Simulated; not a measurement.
A run on SiNi that went wrong

Intended: SiNi, PBE, plane waves and PAW. The input:

```yaml
crystal:
  lattice:
    - [3.02662, 0.0, 0.0]
    - [0.0, 3.2735, 0.0]
    - [0.0, 0.0, 4.69776]
  atoms:
    - { symbol: Si, position: [1.5133, 1.6368, 3.9569] }
    - { symbol: Si, position: [0.0, 0.0, 0.7408] }
    - { symbol: Ni, position: [1.5133, 1.6368, 1.6171] }
    - { symbol: Ni, position: [0.0, 0.0, 3.0807] }
basis:
  ecutwfc: 420
kpoints:
  mp_grid: { grid: [6, 6, 4] }
hamiltonian:
  xc: pbe
scf:
  occupations: { method: gaussian, width: 0.1 }
  max_iter: 72
output:
  forces: true
  stress: true
  eigenvalues: true
```

Command:

```bash
dft run input.yaml --threads 1 --pin off --max-ram 2560MiB --backend cpu --events-out ev --progress --plain --runs-dir out
```

Output, shortened (HF is the Harris–Foulkes energy, dr2 the density residual in eV):

```text
Pseudopotential: Si, paw, valence charge 4, recommended cutoff 420 eV (normal)
Pseudopotential: Ni, paw, valence charge 18, recommended cutoff 420 eV (normal)
Crystal: 4 atoms, lattice volume = 46.544 Å³
Basis set: ecut = 420 eV, 915 PW (Γ), exchange–correlation on 48×48×64 points (8 copies of the dense FFT grid, shifted against one another)
Bands: 27, of which v1, the nominal top of the filled ones, is band 22 counted from 1 (21 counted from 0)
Symmetry: 1 space group operations
Space group: P1 (ITA 1), of the structure as read, at distance tolerance 3.6e-5 Å
k-points: 76 of 144 (time reversal used)
Initial density: superposition of atomic densities, corrected by the library's trained network
SCF iter   1: HF=-12939.356691 eV  Δρ=1.42e-2  dr2=5.07e-2
SCF iter   2: HF=-12939.352776 eV  Δρ=7.90e-3  dr2=2.41e-2
SCF iter   3: HF=-12939.348708 eV  Δρ=2.56e-3  dr2=3.02e-3
SCF iter   4: HF=-12939.348418 eV  Δρ=1.95e-3  dr2=1.36e-3
   ...
SCF iter   7: HF=-12939.348227 eV  Δρ=3.02e-5  dr2=4.43e-7
SCF iter   8: HF=-12939.348227 eV  Δρ=2.49e-5  dr2=2.29e-7
SCF iter   9: F=-12939.348227 eV  HF=-12939.348227 eV  Δρ=6.26e-6  dr2=1.31e-8
SCF 1 converged in 9 iterations: F = -12939.348227 eV  dr2 = 1.31e-8
SCF converged after 9 iterations
Free energy (F): -12939.348227 eV
E sigma→0 (E₀):  -12939.344021 eV
Entropy (-TS):   -0.008413 eV (-2.103 meV/atom)
Fermi energy:    15.208359 eV
--- Forces (eV/Å), atoms counted from 1 ---
  atom   1  Si    -1.09114710    -6.36356451    21.85237166
  atom   2  Si     1.09174189     6.36761428   -21.81113825
  atom   3  Ni    -0.73572564    -4.58008533   -25.85108140
  atom   4  Ni     0.73512667     4.57599784    25.80974122
--- Stress (GPa, compression-positive) ---
       74.542981       7.897411       1.684677
        7.897411      46.583013      11.592522
        1.684677      11.592527     260.290976
  P = ⅓ Tr σ = 127.1390 GPa (1271.390 kbar)
```

Task: The run finished without an error. What is wrong all the same?

Result: The fault is Cartesian positions typed as fractional ones. The positions, taken modulo the cell, no longer form the crystal. The cure is fractional positions.

Mended input, as a difference (which also takes the mesh and iteration limit of the reference run):

```diff
 crystal:
   atoms:
-    - { symbol: Si, position: [1.5133, 1.6368, 3.9569] }
-    - { symbol: Si, position: [0.0, 0.0, 0.7408] }
-    - { symbol: Ni, position: [1.5133, 1.6368, 1.6171] }
-    - { symbol: Ni, position: [0.0, 0.0, 3.0807] }
+    - { symbol: Si, position: [0.5, 0.5, 0.8423] }
+    - { symbol: Si, position: [0.0, 0.0, 0.1577] }
+    - { symbol: Ni, position: [0.5, 0.5, 0.34422] }
+    - { symbol: Ni, position: [0.0, 0.0, 0.65578] }
 kpoints:
-  mp_grid: { grid: [6, 6, 4] }
+  mp_grid: { grid: [14, 12, 10] }
 scf:
-  max_iter: 72
```

The mended run converges, with no gap, a largest force of 0.125 eV/Å. The faulty run's energy lay 3.38 eV per atom higher.

Time of the mended run: 23 s on 1 thread of Arm Neoverse V2 (shared host), peak memory 0.54 GiB.

This form isn't the usual stable structure of the compound.